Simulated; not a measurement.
# BePd: where the heat goes in a short trajectory

Method: DFT PBE, scalar-relativistic, plane waves, PAW. The runs took a 420 eV cutoff, a shifted (0.5, 0.5, 0.5 steps) 2×2×2 mesh and Fermi–Dirac smearing (0.22 eV). The mesh is coarse. No spin polarisation.

16 atoms start on the lattice sites below (V = 195.9 Å³, 1.10 times the source cell's; static pressure -11.06 GPa, largest force component 0.00 eV/Å) with velocities drawn for 2600 K; constant energy, at which the real crystal may have melted, fixed cell, 82 steps of 0.75 fs.

```
Be Pd
1.0
     0.00000    0.00000   -5.80761
     0.00000   -5.80761    0.00000
    -5.80761    0.00000    0.00000
Be Pd
8 8
Direct
  0.50000 0.50000 0.50000
  0.00000 0.50000 0.50000
  0.50000 0.00000 0.50000
  0.00000 0.00000 0.50000
  0.50000 0.50000 0.00000
  0.00000 0.50000 0.00000
  0.50000 0.00000 0.00000
  0.00000 0.00000 0.00000
  0.25000 0.25000 0.25000
  0.75000 0.25000 0.25000
  0.25000 0.75000 0.25000
  0.75000 0.75000 0.25000
  0.25000 0.25000 0.75000
  0.75000 0.25000 0.75000
  0.25000 0.75000 0.75000
  0.75000 0.75000 0.75000
```

```
t (fs) T (K) kinetic energy (meV/atom) potential energy over the first frame (meV/atom) P with the kinetic part (GPa)
   0.0   2600                      315.1                                               0.0                          -8.12
   3.8   2532                      306.9                                               8.2                          -7.73
   7.5   2336                      283.1                                              32.0                          -6.64
  11.2   2028                      245.7                                              69.4                          -5.04
  15.0   1656                      200.6                                             114.5                          -3.23
  18.8   1314                      159.3                                             155.9                          -1.63
  22.5   1107                      134.2                                             181.0                          -0.59
  26.2   1073                      130.1                                             185.1                          -0.25
  30.0   1159                      140.5                                             174.6                          -0.45
  33.8   1268                      153.7                                             161.4                          -0.87
  37.5   1327                      160.8                                             154.3                          -1.23
  41.2   1312                      159.0                                             156.1                          -1.37
  45.0   1247                      151.1                                             164.0                          -1.30
  48.8   1175                      142.3                                             172.8                          -1.15
  52.5   1128                      136.7                                             178.4                          -1.01
  56.2   1112                      134.7                                             180.4                          -0.91
  60.0   1107                      134.1                                             181.0                          -0.82
```

T counts 3N − 3 degrees of freedom. Means over every step of the second half, not only the rows shown: T = 1208 K, kinetic energy 146.4 meV/atom, potential energy 168.7 meV/atom, P = -1.05 GPa.

Problem. Does the potential energy follow equipartition for harmonic vibrations?

Solution. In a harmonic crystal each vibration holds as much potential as kinetic energy on average, here 146.4 meV/atom. The run has 168.7, a ratio of 1.15. That is near one, as for a crystal vibrating about its sites. At constant energy a start from the lattice sites hands about half of the kinetic energy to the potential, so T should settle near 1300 K. So short a run gives a rough mean. Electronic entropy is part of the potential energy at this smearing.

Problem. Split the rise of pressure into the kinetic part and the rest. Can a thermal Grüneisen parameter be estimated?

Solution. The program counts the kinetic part as N k_B T/V = 1.36 GPa. The pressure lies 10.00 GPa over the static one in all, so the forces add 8.64 GPa. For a harmonic mode with ω ∝ V^(−γ) and an amplitude that scales with the cell, the forces add (2γ − 2/3)U/V, which needs no equipartition; when U equals the kinetic energy K, this and the kinetic part 2K/(3V) sum to the Mie–Grüneisen γE_th/V. With U = N × 168.7 meV, γ = 1/3 + V ΔP_forces/(2U) = 2.29, for harmonic vibrations a mean over the modes weighted by their potential energy, for uniform scaling of the cell (in a layered or otherwise anisotropic crystal this differs from γ under hydrostatic pressure). Most solids fall between 1 and 3, and tetrahedral, framework and layered ones often lower; anharmonic motion and pressure swings in a cell of 16 atoms make this value uncertain by tenths or more.

Wall-clock times with 16 atoms in the input: PBE single point, 0.72 s; PBE dynamics run, 2.3 min. They ran on 4 threads (processor not recorded). Launch command: `dft run input.yaml --threads 4 --pin off --max-ram 5120MiB --backend cpu --events-out ev --progress --plain --runs-dir out`. The times give a sense of scale, and aren't a controlled comparison. The program was a development build.
